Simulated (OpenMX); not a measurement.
The system is SnSeS.

```
Sn Se S
1.0
     3.76020    0.00000    0.00000
    -1.88010    3.25643    0.00000
     0.00000    0.00000    6.36403
Sn Se S
1 1 1
Direct
  0.32492 0.64884 0.00500
  0.00258 0.00641 0.75804
  0.65970 0.32784 0.23482
```

The cell comes from a database or a generator and needn't be the stable form of this composition.

The cell isn't the ideal one: atoms moved at random, drawn with an rms of 0.05 Å.

Base run:

```yaml
Program: OpenMX 3.8.5
Functional: PBE
Potentials_or_basis: OpenMX 2013 PBE set, Sn7.0-s3p2d2, Se7.0-s3p2d2, S7.0-s2p2d1f1, grid cutoff 500 Ry
k_mesh: 5 × 5 × 3
Occupations: fermi-dirac, width 0.05 eV
Spin: no spin polarisation
```

Its results: band gap on the k mesh 1.03 eV, indirect (least direct gap 1.41 eV); pressure 3.9 GPa; largest force 0.844 eV/Å.

The run is repeated on the same cell with these changes: k mesh from 5 × 5 × 3 to 3 × 3 × 3. What comes out?

Band gap on the k mesh 1.27 eV, indirect (least direct gap 1.38 eV); pressure 5.0 GPa; largest force 0.730 eV/Å.

Caveats: some runs use coarse meshes; spin-orbit coupling is left out, which moves the levels of the heavy elements; an odd mesh through Γ misses points on the zone boundary, where band edges often lie; the basis of atomic orbitals isn't converged, which shifts pressures, moduli and gaps.

Of two timed runs behind this (PBE single point; inputs of 3 atoms), the shorter took 91 s of wall time and the longer 93 s, on one thread of Arm Neoverse V2. Launch command: `openmx SnSeS.dat -nt 1 > SnSeS.std`. The hosts were shared with other jobs.
